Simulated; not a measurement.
# Se: stiffness from a series of strains

```yaml
crystal:
  lattice:
    - [4.36620, 0.00000, 0.00000]
    - [-2.18310, 3.78124, 0.00000]
    - [0.00000, 0.00000, 4.95360]
  atoms:
    - { symbol: Se, position: [0.22540, 0.00000, 0.33333] }
    - { symbol: Se, position: [0.00000, 0.22540, 0.66667] }
    - { symbol: Se, position: [0.77460, 0.77460, 0.00000] }
```

Atom numbers follow the list: Se1, Se2, Se3.

The cell is COD entry 9012501, as deposited and not checked against the literature; nothing was relaxed.

These are results of DFT, LDA, all-electron LAPW, scalar-relativistic, not measurements.

The runs use a Γ-centred 6×6×5 k mesh, Fermi–Dirac smearing of 0.03 eV, basis error target 0.5 meV/atom, no spin polarisation.

The strain is applied along the Cartesian axes of the cell as listed (γ is the engineering shear, twice εxy = εyz = εzx). Fractional coordinates are held (clamped ions).

σ is the change of stress from the unstrained cell, whose pressure is -1.27 GPa (positive in compression); in σ tension is positive, so slopes are stress–strain coefficients at that pressure.

Only quantities that a quadratic follows smoothly over the whole series are listed; rougher ones are left out.

```
      γ  σxy (GPa)  σyz (GPa)
-0.0200      -0.72      -0.99
-0.0100      -0.35      -0.48
 0.0000       0.00       0.00
 0.0200       0.64       0.92
```

Task: Fit the series and read off the stiffness at zero strain.

Result: Least-squares fits y = p0 + p1 x + p2 x² to the rows give σxy (GPa): p1 = 34, p2 = -100; σyz (GPa): p1 = 47.7, p2 = -93.

Task: One run, at γ = 0.0100, is withheld. Predict its row.

Result: The fits give 0.33, 0.47; the run gave 0.33, 0.47.

Run times: 5 timed runs behind this (inputs of 3 atoms) took 2.4 to 3.8 min of wall time each (median 3.5 min), on one thread of Arm Neoverse V1. Launch command: `dft run input.yaml --threads 1 --pin off --max-ram 4096MiB --backend cpu --events-out ev --progress --plain --runs-dir out`. The hosts were shared, so the times are rough. The program was a development build.
